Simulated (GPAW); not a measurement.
# GaN (P6_3mc) in GPAW: further runs

The runs below take GaN through single point, relaxation of cell and atoms, with PBE, PBE+D3(BJ).

All numbers are computed with GPAW 26.7.0; they aren't measurements. Logs are shortened: lines on timing, memory, paths and dates and some standing lists are left out, and cuts for length are marked. The log counts tension as positive stress, the text compression.

**The experiment to reproduce.**

“Studying electronic properties in GaN without electrical contacts using γ-γ vs e−-γ Perturbed Angular Correlations”, 2019, pmc:6823545 quotes, for a bulk crystal of GaN: band gap 3.503 ± 0.005 eV (direct).

The results are compared with them further down.

### 1 Starting point

The structure is hexagonal, space group P6_3mc (No. 186). Conventional cell: a = 3.180 Å, b = 3.180 Å, c = 5.166 Å, α = 90.00°, β = 90.00°, γ = 120.00°. Around Ga (site symmetry 3m) lie 4 N at 1.94 to 1.95 Å. N (site symmetry 3m) is surrounded by 4 Ga at 1.94 to 1.95 Å.

### 2 Single point, PBE

Contents of run.py:

```python
from ase.dft.bandgap import bandgap
from ase.io import read, write
from ase.units import Bohr, GPa
from gpaw import GPAW, PW
from gpaw.elf import elf_from_dft_calculation

atoms = read('POSCAR')

calc = GPAW(mode=PW(800),
            xc='PBE',
            kpts={'size': (10, 10, 5), 'gamma': True},
            occupations={'name': 'methfessel-paxton', 'order': 0, 'width': 0.028000000000000004},
            nbands=18,
            convergence={'density': 1e-05, 'energy': 1e-05},
            maxiter=150,
            txt='gpaw.txt')
atoms.calc = calc
energy = atoms.get_potential_energy()
forces = atoms.get_forces()
stress = atoms.get_stress()
calc.write('gs.gpw')
write('result.traj', atoms)
print(f'Energy: {energy:.6f} eV')
print('Forces (eV/A):')
print(forces.round(4))
print('Stress (GPa):', (stress / GPa).round(3))
print('Fermi level:', round(calc.get_fermi_level(), 4), 'eV')
print(f'Gap: {bandgap(calc)[0]:.4f} eV, direct: {bandgap(calc, direct=True)[0]:.4f} eV')

# fields on the real-space grid
write('density.cube', atoms, data=calc.get_pseudo_density() * Bohr**3)
write('potential.cube', atoms, data=calc.get_electrostatic_potential())
write('elf.cube', atoms, data=elf_from_dft_calculation(calc).data)
```

Contents of POSCAR:

```
GaN
1.0
    3.1800000000      0.0000000000      0.0000000000
   -1.5900000000      2.7539607840      0.0000000000
    0.0000000000      0.0000000000      5.1660000000
Ga N
2 2
Direct
    0.6666666667      0.3333333333      0.5000000000
    0.3333333333      0.6666666667      0.0000000000
    0.6666666667      0.3333333333      0.8750000000
    0.3333333333      0.6666666667      0.3750000000
```

Potentials or basis: GPAW PAW data sets (gpaw-data 1.2.1), pw.

Started as:

```sh
$ OMP_NUM_THREADS=1 python run.py
```

gpaw.txt:

```text
__  _  _
 | _ |_)|_||  |
 |__||  | ||/\| - 26.7.0

Input parameters:
  mode=PW(ecut=800.0),
  convergence={'density': 1e-05, 'energy': 1e-05},
  kpts=MonkhorstPack(size=(10, 10, 5), gamma=True),
  maxiter=150,
  nbands=18,
  occupations=Occupations(name='methfessel-paxton', order=0, width=0.028000000000000004),
  xc=XC(name='PBE')

Diagonalizing LCAO Hamiltonian
Converting LCAO to pw mode

           N

           Ga
        N

        Ga

Atoms  # Å, Bohr magnetons
|   | symbol |         x |        y |        z |    initial magnetic moments |
|---|--------|-----------|----------|----------|-----------------------------|
| 0 |     Ga |  1.590000 | 0.917987 | 2.583000 | ( 0.0000,  0.0000,  0.0000) |
| 1 |     Ga | -0.000000 | 1.835974 | 0.000000 | ( 0.0000,  0.0000,  0.0000) |
| 2 |      N |  1.590000 | 0.917987 | 4.520250 | ( 0.0000,  0.0000,  0.0000) |
| 3 |      N | -0.000000 | 1.835974 | 1.937250 | ( 0.0000,  0.0000,  0.0000) |

Unit cell  # Å
| periodic |         x |        y |        z |  lengths |     angles |
|----------|-----------|----------|----------|----------|------------|
|      yes |  3.180000 | 0.000000 | 0.000000 | 3.180000 |  90.000000 |
|      yes | -1.590000 | 2.753961 | 0.000000 | 3.180000 |  90.000000 |
|      yes |  0.000000 | 0.000000 | 5.166000 | 5.166000 | 120.000000 |

Number of symmetries: 6
Symmetry operations  # r_c * U_cc + t_c -> r_c
|   | kind |            matrix            |
|---|------|------------------------------|
| 0 |  σ   |  1, 1, 0,  0,-1, 0,  0, 0, 1 |
| 1 |  E   |  1, 0, 0,  0, 1, 0,  0, 0, 1 |
| 2 |  C3  |  0, 1, 0, -1,-1, 0,  0, 0, 1 |
| 3 |  σ   |  0,-1, 0, -1, 0, 0,  0, 0, 1 |
| 4 |  σ   | -1, 0, 0,  1, 1, 0,  0, 0, 1 |
| 5 |  C3  | -1,-1, 0,  1, 0, 0,  0, 0, 1 |

BZ-sampling:
  Number of BZ points: 500
  Number of IBZ points: 58

  Monkhorst-Pack size: [10, 10, 5]
  Monkhorst-Pack shift: [0.05, 0.05, 0.0]

K-points  # in reciprocal-cell coordinates
|     |                                coordinates |     weight |
|-----|--------------------------------------------|------------|
|   0 | (  0.00000000,   0.00000000,   0.00000000) | 0.00200000 |
|   1 | (  0.00000000,   0.00000000,   0.20000000) | 0.00400000 |
|   2 | (  0.00000000,   0.00000000,   0.40000000) | 0.00400000 |
|   3 | (  0.10000000,   0.00000000,  -0.40000000) | 0.01200000 |
|   4 | (  0.10000000,   0.00000000,  -0.20000000) | 0.01200000 |
|   5 | (  0.10000000,   0.00000000,   0.00000000) | 0.01200000 |
|   6 | (  0.10000000,   0.00000000,   0.20000000) | 0.01200000 |
|   7 | (  0.10000000,   0.00000000,   0.40000000) | 0.01200000 |
|   8 | (  0.20000000,  -0.10000000,   0.00000000) | 0.01200000 |
|   9 | (  0.20000000,  -0.10000000,   0.20000000) | 0.02400000 |
| ... |                                            |            |
|  57 | (  0.50000000,   0.50000000,   0.40000000) | 0.01200000 |

Plane wave coefficients: 2352
Cutoff: 800.0 eV

Spin-components: 1 (collinear spins)
Bands:           18
Projectors:      20
Spin-degeneracy: 2
Datatype:        complex128

Parallelization:
  kpt:    1
  domain: 1
  band:   1

Density:
  Valence electrons: 16.0
  Components: 1
  Grid points: [21 21 35]
  Charge: 0.0  # |e|

Potential:
  Grid points: [21 21 35]

species:
  Ga:
    name:    Gallium
    Z:       31.0
    valence: 3
    core:    28
    charge:  0.0  # [|e|]
    compensation charges:
      type: gauss
      rc: 0.37  # [Å]
      lmax: 2
    cutoffs:
      filter: 2.06  # [Å]
      core: 4.17  # [Å]
    projectors
    | kind |    occ | energy [eV] | rcut [Å] |
    |------|--------|-------------|----------|
    |   4s |  2.000 |      -8.945 |    1.164 |
    |   4p |  1.000 |      -2.580 |    1.164 |
    |    s |        |      18.266 |    1.164 |
    |    p |        |      24.631 |    1.164 |
    |    d |        |       0.000 |    1.164 |

    Using partial waves for Ga as LCAO basis

  N:
    name:    Nitrogen
    Z:       7.0
    valence: 5
    core:    2
    charge:  0.0  # [|e|]
    compensation charges:
      type: gauss
      rc: 0.18  # [Å]
      lmax: 2
    cutoffs:
      filter: 1.11  # [Å]
      core: 0.96  # [Å]
    projectors
    | kind |    occ | energy [eV] | rcut [Å] |
    |------|--------|-------------|----------|
    |   2s |  2.000 |     -18.583 |    0.603 |
    |   2p |  3.000 |      -7.089 |    0.529 |
    |    s |        |       8.629 |    0.603 |
    |    p |        |      20.123 |    0.529 |
    |    d |        |       0.000 |    0.577 |

    Using partial waves for N as LCAO basis

Reference energy: -108732.786066  # eV

eigensolver:
  PPCG
  Converge bands: occupied
  niter=2

density mixing:
  MSR1-Mixer
  Pratt-step length: 0.05
  Maximum mixing coefficient: 0.75
  Old densities: 10
  SVD Regularization: 0.005
  Good broyden scale: 1.0
  Trust region scale: 1.0
  Backstep threshold: 4.0
  History deletion threshold: 6.0
  Fourier metric: weight=20.0, sigma=0.015

occupation numbers:
  Methfessel-Paxton:
    width: 0.0280  # eV
    order: 0

poisson solver:
  ecut: 6400.0  # eV

xc functional:
  name: PBE with 2 nearest neighbor stencil

convergence criteria:
[... 6 lines left out ...]
|iter     | |      energy | eigst |  dens |
|---------|-|-------------|-------|-------|
|iter:   1| |  -27.818423 | -0.16 |       |
|iter:   2| |  -26.828824 | -1.84 | -0.56 |
|iter:   3| |  -24.143345 | -0.52 | -0.62 |
|iter:   4| |  -24.142456 | -2.89 | -1.29 |
|iter:   5| |  -24.144211 | -3.46 | -1.56 |
|iter:   6| |  -24.144232 | -5.45 | -2.88 |
|iter:   7| |  -24.144251c| -6.17 | -3.20 |
|iter:   8| |  -24.144251c| -7.33 | -4.12 |
|iter:   9| |  -24.144251c| -7.59c| -4.45 |
|iter:  10| |  -24.144251c| -8.09c| -4.96 |
|iter:  11| |  -24.144251c| -9.28c| -5.82c|

Converged in 11 steps
Energy contributions relative to reference atoms: (reference = -108732.786066)

Energy contributions:
  Kinetic:          71.709286
  Coulomb:         -62.867383
  Zero:              0.306042
  External:          0.000000
  Xc:              -33.292195
  Entropy:          -0.000000
  Spinorbit:         0.000000
  ----------------------------
  Free energy:     -24.144251
  Extrapolated:    -24.144251

dipole moment: (-0.000025, -0.000039, -11.607278)  # |e|*Ang

Fermi level: 6.822
Eigenvalues  # (at kpt = [0.000, 0.000, 0.000])
| band index |      eig [eV] | occ [0-2] |
|------------|---------------|-----------|
|          0 |        -9.434 |     2.000 |
|          1 |        -7.047 |     2.000 |
|          2 |        -0.533 |     2.000 |
|          3 |         5.504 |     2.000 |
|          4 |         5.504 |     2.000 |
|          5 |         6.499 |     2.000 |
[... 8 lines left out ...]
|         14 |        18.412 |     0.000 |
|         15 |        18.412 |     0.000 |
|        ... |               |           |
|         17 |        21.832 |     0.000 |

Gap: 2.085 eV
Transition (v -> c):
  (s=0, k=0, n=7, [0.00, 0.00, 0.00]) -> (s=0, k=0, n=8, [0.00, 0.00, 0.00])
No difference between direct/indirect transitions

Forces  # eV/Ang
|        x |        y |        z |
|----------|----------|----------|
|  0.00000 |  0.00000 | -0.18140 |  # Ga   0
| -0.00000 | -0.00000 | -0.18137 |  # Ga   1
|  0.00000 |  0.00000 |  0.18133 |  # N    2
|  0.00000 |  0.00000 |  0.18043 |  # N    3

Stress tensor  # eV/Ang^3
|         x |         y |         z |
|-----------|-----------|-----------|
| -0.090705 | -0.000000 |  0.000000 |
| -0.000000 | -0.090705 |  0.000000 |
|  0.000000 |  0.000000 | -0.104699 |

# Writing to gs.gpw (mode='')
```

Wall time 42 s (1 thread of Arm Neoverse V2, shared host); peak memory 0.21 GiB.

Results:

```yaml
Free_energy: -24.1443 eV
Pressure: 15.3 GPa
Largest_force: 0.181 eV/Å
Band_gap_on_the_k_mesh: 2.09 eV, direct
```

Forces in eV/Å, atoms in the order of the input:
```
Ga   0.000  0.000 -0.181
Ga   0.000  0.000 -0.181
N    0.000  0.000  0.181
N    0.000  0.000  0.180
```

Stress tensor (GPa, compression positive):
```
14.53  0.00  0.00
 0.00 14.53  0.00
 0.00  0.00 16.77
```

Caveat: the data sets keep Ga 3d, Li 1s and Be 1s frozen, and some such compounds lay over 1.5 % in volume off other programs; so large a pressure means that the cell lies far from this level's equilibrium, or that cutoff or potentials fall short.

### 3 Relaxation of cell and atoms, PBE+D3(BJ)

Contents of run.py:

```python
from ase.calculators.mixing import SumCalculator
from ase.filters import FrechetCellFilter
from ase.io import read, write
from ase.optimize import FIRE
from dftd3.ase import DFTD3
from gpaw import GPAW, PW

atoms = read('GaN.xyz')

calc = GPAW(mode=PW(800),
            xc='PBE',
            kpts={'size': (10, 10, 5), 'gamma': True},
            occupations={'name': 'fermi-dirac', 'width': 0.05},
            nbands=18,
            convergence={'density': 1e-05, 'forces': 0.0001},
            maxiter=150,
            txt='gpaw.txt')
atoms.calc = SumCalculator([calc, DFTD3(method='pbe', damping='d3bj')])
opt = FIRE(FrechetCellFilter(atoms), trajectory='relax.traj', logfile='-')
done = opt.run(fmax=0.01, steps=40)
calc.write('gs.gpw')
write('result.traj', atoms)
print('Converged:', done)
print('Cell:', atoms.cell.cellpar().round(4))
print('Volume:', round(atoms.get_volume(), 4))
print(atoms.get_scaled_positions().round(5))
```

Contents of GaN.xyz:

```xyz
4
Lattice="3.1800000000 0.0000000000 0.0000000000 -1.5900000000 2.7539607840 0.0000000000 0.0000000000 0.0000000000 5.1660000000" Properties=species:S:1:pos:R:3 pbc="T T T"
Ga     1.5900000002      0.9179869279      2.5830000000
Ga    -0.0000000002      1.8359738561      0.0000000000
N      1.5900000002      0.9179869279      4.5202500000
N     -0.0000000002      1.8359738561      1.9372500000
```

Potentials or basis: GPAW PAW data sets (gpaw-data 1.2.1), pw.

Started as:

```sh
$ OMP_NUM_THREADS=1 python run.py
```

Wall time 11 min (1 thread of Arm Neoverse V2, shared host); peak memory 0.49 GiB.

The run converged. Its results:

| Item | Value |
| --- | --- |
| Free energy | -25.2648 eV |
| Relaxed volume | 11.92 Å³/atom |
| Relaxed cell | a = 3.234 Å, b = 3.234 Å, c = 5.261 Å, α = 90.00°, β = 90.00°, γ = 120.00° |
| Space group after relaxing (to 0.05 Å) | P6_3mc (No. 186) |
| Energy gained by relaxing | 23.6 meV/atom |
| Ionic steps | 21 |
| Pressure after relaxing | 0.1 GPa |
| Largest force after relaxing | 0.009 eV/Å |
| Band gap on the k mesh | 1.73 eV, direct |
| Dispersion energy per atom | -0.243 eV |

Forces in eV/Å, atoms in the order of the input:
```
Ga   0.000  0.000 -0.009
Ga   0.000  0.000 -0.009
N    0.000  0.000  0.008
N    0.000  0.000  0.008
```

Stress tensor (GPa, compression positive):
```
0.03 0.00 0.00
0.00 0.03 0.00
0.00 0.00 0.13
```

Step by step:
```
step  energy change (eV)  largest force (eV/Å)  pressure (GPa)  volume (Å³)
   1              0.0000                0.1806           11.50        45.24
   2             -0.0209                0.1118           10.02        45.52
   3             -0.0519                0.0105            7.35        46.04
   4             -0.0794                0.0750            3.97        46.76
   5             -0.0932                0.1036            0.40        47.59
   6             -0.0909                0.0453           -2.69        48.37
   7             -0.0911                0.0422           -2.63        48.35
   8             -0.0916                0.0362           -2.49        48.32
   9             -0.0922                0.0277           -2.29        48.26
  10             -0.0929                0.0174           -2.03        48.20
  11             -0.0937                0.0061           -1.71        48.11
  12             -0.0943                0.0054           -1.35        48.02
  13             -0.0946                0.0145           -0.94        47.92
  14             -0.0947                0.0205           -0.46        47.79
  15             -0.0944                0.0188            0.08        47.66
  16             -0.0944                0.0183            0.08        47.66
  17             -0.0944                0.0173            0.08        47.66
  18             -0.0944                0.0158            0.08        47.66
  19             -0.0944                0.0138            0.07        47.66
  20             -0.0944                0.0115            0.07        47.66
  21             -0.0944                0.0089            0.07        47.66
```

Final structure:
```
Ga N
1.0
     3.23446    0.00000    0.00000
    -1.61723    2.80113    0.00000
     0.00000    0.00000    5.26083
Ga N
2 2
Cartesian
  1.6172 0.9337 2.6255
  0.0000 1.8674 -0.0049
  1.6172 0.9337 4.6080
  0.0000 1.8674 1.9775
```

Levels at points of the mesh, in eV from the valence-band top:
| k point | band 6 | band 7 | band 8 | band 9 | band 10 | band 11 |
| --- | --- | --- | --- | --- | --- | --- |
| (0.00, 0.00, 0.00) | -0.02 | 0.00 | 0.00 | 1.73 | 4.06 | 9.05 |
| (0.50, 0.50, 0.00) | -2.55 | -2.08 | -0.93 | 5.00 | 5.38 | 6.04 |

Caveat: the data sets keep Ga 3d, Li 1s and Be 1s frozen, and some such compounds lay over 1.5 % in volume off other programs; the real-space grid changes only in steps as the cell moves.

### 4 Against experiment

Step 2. Measured gap of GaN: 3.503 eV (direct; quoted in “Studying electronic properties in GaN without electrical contacts using γ-γ vs e−-γ Perturbed Angular Correlations”, 2019, pmc:6823545). This calculation gives 2.09 eV (-1.42 eV). Spin-orbit coupling on Ga is left out. The value is that of PBE, without temperature or zero-point motion. Semilocal functionals fall short of measured gaps as a rule.
